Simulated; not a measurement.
How far is PAW off for Hf2Pd?

```yaml
crystal:
  lattice:
    - [-1.62550, 1.62550, 5.53050]
    - [1.62550, -1.62550, 5.53050]
    - [1.62550, 1.62550, -5.53050]
  atoms:
    - { symbol: Hf, position: [0.33000, 0.33000, 0.00000] }
    - { symbol: Hf, position: [0.67000, 0.67000, 0.00000] }
    - { symbol: Pd, position: [0.00000, 0.00000, 0.00000] }
```

Atom numbers follow the list: Hf1, Hf2, Pd3.

The geometry is COD entry 1522586, unchecked; take it as a test cell.

Spin polarisation is left out, and whether a magnetic state lies lower isn't shown here.

Spin–orbit coupling is left out, though it moves levels of the heavy atoms by tenths of an eV or more.

Methods: DFT, PBE, PAW with the program's default frozen-core files, scalar-relativistic; DFT, PBE, all-electron LAPW, scalar-relativistic.

For PAW: a Γ-centred 16×16×16 k mesh, Fermi–Dirac smearing of 0.03 eV, cutoff 420 eV, no spin polarisation. LAPW targets a basis error of 1 meV/atom. The runs share mesh, smearing and spin set-up. Plane-wave (PAW) pressures include the program's estimate of the Pulay term.

Stress and pressure are positive in compression.

Levels count from the Fermi level.

PAW results:

```tsv
quantity	PAW
pressure (GPa)	3.00
stress xx (GPa)	3.48
stress zz (GPa)	2.04
force on Hf1, z (eV/Å)	2.496
highest filled level at M (eV)	-1.408
lowest empty level at M (eV)	0.113
highest filled level at N (eV)	-0.478
lowest empty level at N (eV)	0.843
highest filled level at Γ (eV)	-2.049
lowest empty level at Γ (eV)	0.166
```

Q: What does all-electron LAPW give for the same quantities?

A: 
```json
{"quantity": "pressure (GPa)", "LAPW": "3.00"}
{"quantity": "stress xx (GPa)", "LAPW": "3.48"}
{"quantity": "stress zz (GPa)", "LAPW": "2.04"}
{"quantity": "force on Hf1, z (eV/Å)", "LAPW": "2.497"}
{"quantity": "highest filled level at M (eV)", "LAPW": "-1.407"}
{"quantity": "lowest empty level at M (eV)", "LAPW": "0.113"}
{"quantity": "highest filled level at N (eV)", "LAPW": "-0.479"}
{"quantity": "lowest empty level at N (eV)", "LAPW": "0.842"}
{"quantity": "highest filled level at Γ (eV)", "LAPW": "-2.049"}
{"quantity": "lowest empty level at Γ (eV)", "LAPW": "0.166"}
```

Of two timed runs behind this (inputs of 3 atoms), the shorter took 56 s of wall time and the longer 4 min, on one thread (processor not recorded). Launch command: `dft run input.yaml --threads 1 --pin off --max-ram 3072MiB --backend cpu --events-out ev --progress --plain --runs-dir out`. The program was a development build.
